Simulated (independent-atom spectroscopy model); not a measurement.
## Ba₂NaReO₆: ion backscattering

Material: Ba₂NaReO₆, density 6.79 g/cm³ (from a cell in the Crystallography Open Database). Calculated for a thin film: kinematic factor at the mean atomic weight, Rutherford cross section in the laboratory frame with L'Ecuyer screening, area = atoms × cross section. Energy loss, isotope splitting and nuclear resonances are left out, resolution is ideal, and atoms about as light as the ion give no peak.

Conditions: 0.2 MeV ¹H ions, scattering angle 150°.

```
energy (keV)  assignment  relative intensity  kinematic factor  cross section (b/sr)
       158.1           O                 6.4            0.7903                  2.36
       169.8          Na                 2.0            0.8491                  4.46
       194.6          Ba               100.0            0.9730                   111
       196.0          Re                87.3            0.9800                   193
```

Question: How do the shares of the listed intensity compare with the atomic fractions?

Answer: Ba: 51.1 % of the intensity, 20.0 % of the atoms; Re: 44.6 % of the intensity, 10.0 % of the atoms; O: 3.3 % of the intensity, 60.0 % of the atoms; Na: 1.0 % of the intensity, 10.0 % of the atoms. The Rutherford cross section grows roughly as Z².
